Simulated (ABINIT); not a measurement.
Here is an ABINIT 10.8.3 (patched build) calculation.

The input run.abi:

```
# Pseudopotentials
pp_dirpath "./"
pseudos "Se.upf, Li.upf"

# Structure
acell 3*1.0 Angstrom
rprim
     0.0000000000     3.0025000000     3.0025000000
     3.0025000000     0.0000000000     3.0025000000
     3.0025000000     3.0025000000     0.0000000000
ntypat 2
znucl 34 3
natom 3
typat 1 2 2
xred
     0.0000000000     0.0000000000     0.0000000000
     0.7500000000     0.7500000000     0.7500000000
     0.2500000000     0.2500000000     0.2500000000

# Plane-wave basis
ecut 40.0

# k points
kptopt 1
ngkpt 6 6 6
nshiftk 1
shiftk 0.0 0.0 0.0

# Exchange and correlation
ixc 7

# Bands and occupations
nband 15
occopt 3
tsmear 0.05 eV

# SCF cycle
nstep 100
tolvrs 1.0e-10

# Output
iomode 3
prtwf 0
prteig 0
prtebands 0
enunit 1
prtvol 2
prtden 1
prtvha 1
prtvclmb 1
prtpot 1
prtelf 1
```

Potentials or basis: PseudoDojo NC SR LDA v0.4.1 standard.

Launch:

```sh
$ abinit run.abi > log 2>&1
```

(1) Predict the band gap on the k mesh.

(2) Estimate the pressure.

## Answers

(1) 2.81 eV, indirect (least direct gap 3.19 eV).

(2) -2.7 GPa.

The LDA single point behind this (3 atoms in its input) needed 34 s of wall time on one thread of Arm Neoverse V1. The host was shared, so the time is rough.
